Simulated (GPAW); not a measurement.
Runs of GPAW 26.7.0 on HfS2. The structure is trigonal, space group P-3m1 (No. 164). Conventional cell: a = 3.640 Å, b = 3.640 Å, c = 6.056 Å, α = 90.00°, β = 90.00°, γ = 120.00°. Hf (site symmetry -3m) is surrounded by 6 S at 2.54 Å. Around S (site symmetry 3m) lie 3 Hf at 2.54 Å. The cell is a database's computed one.

| task | level | potentials or basis | spin | cell | k mesh | cutoff (eV) | smearing | optimizer | fmax | max steps | target pressure | band path | gap on the mesh (eV) | pressure (GPa) | relaxed volume (Å³/atom) | largest force (eV/Å) |
| --- | --- | --- | --- | --- | --- | --- | --- | --- | --- | --- | --- | --- | --- | --- | --- | --- |
| relaxation of cell and atoms | revPBE+D3 | the program's PAW data sets (release 1.2.1) made for this functional, pw | off | relaxed to 20 GPa | 6 × 6 × 3 | 600 | fermi-dirac 0.05 eV | LBFGS | 0.02 eV/Å | 100 | 20 GPa | - | none | 20.0 | - | - |
| band structure | WC | PAW data sets generated in the run's folder for this functional, pw | SOC, no magnetisation | as given | 6 × 6 × 3 | 600 | fermi-dirac 0.05 eV | - | - | - | - | GMKGALHA,LM,KH | 1.09 | (a) | - | 0.02 |
| relaxation of cell and atoms | PBE+D3 | GPAW PAW data sets (gpaw-data 1.2.1), pw | off | relaxed | 6 × 6 × 3 | 600 | fermi-dirac 0.05 eV | LBFGS | 0.02 eV/Å | 40 | - | - | 1.07 | 0.1 | 22.36 | 0.01 |
| electron localisation function | PBE | GPAW PAW data sets (gpaw-data 1.2.1), newer versions, pw | off | as given | 5 × 5 × 3 | 510 | fermi-dirac 0.01 eV | - | - | - | - | - | 1.30 | (b) | - | 0.23 |
| Born charges | PBE+D3(BJ) | GPAW PAW data sets (gpaw-data 1.2.1), newer versions, pw | off | atoms relaxed | 5 × 5 × 3 | 510 | fermi-dirac 0.01 eV | - | - | - | - | - | (c) | -1.3 | - | - |
| relaxation of cell and atoms | TASK | GPAW PAW data sets (gpaw-data 1.2.1), pw | off | relaxed | 6 × 6 × 3 | 600 | fermi-dirac 0.05 eV | LBFGS | 0.01 eV/Å | 100 | - | - | (d) | 0.0 | 34.46 | - |

Task: Estimate the missing entries.

Result: (a) -1.1; (b) 2.2; (c) 1.24; (d) 2.53.

Caveats: spin-orbit coupling is left out, which moves the levels of the heavy elements (some runs); an odd mesh through Γ misses points on the zone boundary, where band edges often lie (some runs); the real-space grid changes only in steps as the cell moves (some runs); the volume moved by over 15 % at a fixed basis, so the end points are rough (some runs); this functional lacks dispersion, which binds the layers, so the pressure and a relaxed spacing across them are unreliable (some runs); the cutoff is short for stress and forces, so pressures can be off by a GPa or more (some runs); spin-orbit coupling was added after a scalar SCF, so levels and gaps hold it while energy, forces, pressure and moments don't (some runs).

A k mesh can miss the band edges, and rows without SOC leave out spin-orbit coupling on Hf.

A gap of «none» marks a metal or a gap under the smearing width.

Time and hardware: 6 timed runs behind this (inputs of 3 atoms) took 7.5 s to 26 min of wall time each (median 2.1 min), on one thread of Arm Neoverse V2 or Intel Xeon Platinum 8581C (Emerald Rapids). Among them: WC band structure, 58 s; revPBE+D3 cell relaxation, 1.7 min; PBE+D3 cell relaxation, 2.5 min; TASK cell relaxation, 26 min. The times give a sense of scale, and aren't a controlled comparison. The hosts were shared with other jobs.
